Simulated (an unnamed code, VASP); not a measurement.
## One calculation of MnS, two programs

File INCAR:

```
SYSTEM = MnS
  ALGO = Normal
  EDIFF = 1E-7
  ENCUT = 520
  GGA = PE
  ISIF = 2
  ISMEAR = 0
  LASPH = .True.
  LCHARG = .False.
  LREAL = .False.
  LWAVE = .False.
  NBANDS = 16
  NELM = 60
  PREC = Accurate
  SIGMA = 0.05
```

File KPOINTS:

```
k-points
0
Gamma
  12 12 12
  0 0 0
```

File POSCAR:

```
MnS
1.0
    0.0000000000      2.3459927734      2.3459927734
    2.3459927734      0.0000000000      2.3459927734
    2.3459927734      2.3459927734      0.0000000000
Mn S
1 1
Direct
    0.0000000000      0.0000000000      0.0000000000
    0.5000000000      0.5000000000      0.5000000000
```

Input for the unnamed code:

```yaml
crystal:
  lattice:
    - [0.0, 2.3459927734, 2.3459927734]
    - [2.3459927734, 0.0, 2.3459927734]
    - [2.3459927734, 2.3459927734, 0.0]
  atoms:
    - { symbol: Mn, position: [0.0, 0.0, 0.0] }
    - { symbol: S, position: [0.5, 0.5, 0.5] }
basis:
  ecutwfc: 420
  ecutrho_ratio: 4
kpoints:
  mp_grid: { grid: [12, 12, 12] }
hamiltonian:
  xc: pbe
scf:
  occupations: { method: gaussian, width: 0.05 }
output:
  forces: true
  stress: true
  eigenvalues: true
```

Alike in both runs: task single point; functional PBE; k mesh 12 × 12 × 12; occupations gaussian, width 0.05 eV; no spin polarisation.

|  | VASP | unnamed code |
| --- | --- | --- |
| version | VASP 6.6.1 | unnamed code |
| potentials or method | VASP PAW PBE potentials, release 64 (Mn_pv, S) | scalar-relativistic, plane waves, PAW |
| plane-wave cutoff (eV) | 520 | 420 |
| valence electrons in the cell | 19 | 21 |

|  | VASP | unnamed code | unnamed code less VASP |
| --- | --- | --- | --- |
| gap on the k mesh at the Fermi level (eV) | none | none | - |
| pressure (GPa) | 0.1 | 0.0 | -0.10 |

A gap of «none» marks a metal or a gap that the smearing closes. The two sets of potentials don't hold the same shells in valence.

Caveats: the run has no spin polarisation; semilocal functionals often make such compounds metallic where correlation or magnetic order opens a gap, which also shifts bond lengths. Spin polarisation is off, so any magnetic state and its effect on volume and gap are missing.

Time and hardware:

|  | unnamed code | VASP |
| --- | --- | --- |
| wall time | 1.4 s | not given |
| run on | 1 thread | 1 core |
| processor | Arm Neoverse V2 | AMD EPYC 9R45 (Zen 5) |
| launch command | `dft run input.yaml --threads 1 --pin off --max-ram 2560MiB --backend cpu --events-out ev --progress --plain --runs-dir out` | `mpirun -np 1 vasp_std > vasp.out` |

Each run was timed once on a shared host, so it is rough. A run may also have computed things that aren't shown. The unnamed code was a development build. These times show the scale of the cost.
